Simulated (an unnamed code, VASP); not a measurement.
**TiS in VASP and in the unnamed code**

```
CELL_PARAMETERS angstrom
3.26769 0.00000 0.00000
-1.63384 2.82990 0.00000
0.00000 0.00000 3.21962
ATOMIC_POSITIONS crystal
Ti 0.66667 0.33333 0.00000
S 0.00000 0.00000 0.50000
```

The cell comes from a database or a generator and needn't be the stable form of this composition.

Alike in both runs: functional PBE; k mesh 15 × 15 × 14; occupations gaussian, width 0.1 eV; no spin polarisation.

The unnamed code relaxed the structure, and its values are those at the end. VASP's run is a single point on that final structure, the one shown.

|  | VASP | unnamed code |
| --- | --- | --- |
| version | VASP 6.6.1 | unnamed code |
| potentials or method | VASP PAW PBE potentials, release 64 (Ti_sv, S) | scalar-relativistic, plane waves, PAW |
| plane-wave cutoff (eV) | 520 | 420 |
| valence electrons in the cell | 18 | 18 |

```csv
,VASP,unnamed code,unnamed code less VASP
gap on the k mesh at the Fermi level (eV),none,none,-
pressure (GPa),0.1,0.0,-0.06
```

A gap of «none» marks a metal or a gap that the smearing closes.

Run times:

|  | VASP | unnamed code |
| --- | --- | --- |
| wall time | not given | 38 s |
| run on | 1 core | 1 thread |
| processor | Intel Xeon Platinum 8559C (Emerald Rapids) | Arm Neoverse V1 |
| launch command | `mpirun -np 1 vasp_std > vasp.out` | `dft run input.yaml --threads 1 --pin off --max-ram 2560MiB --backend cpu --events-out ev --progress --plain --runs-dir out` |

Each run was timed once on a host shared with other jobs, which can slow it. The unnamed code's time covers its whole relaxation, of 4 steps. The unnamed code was a development build.
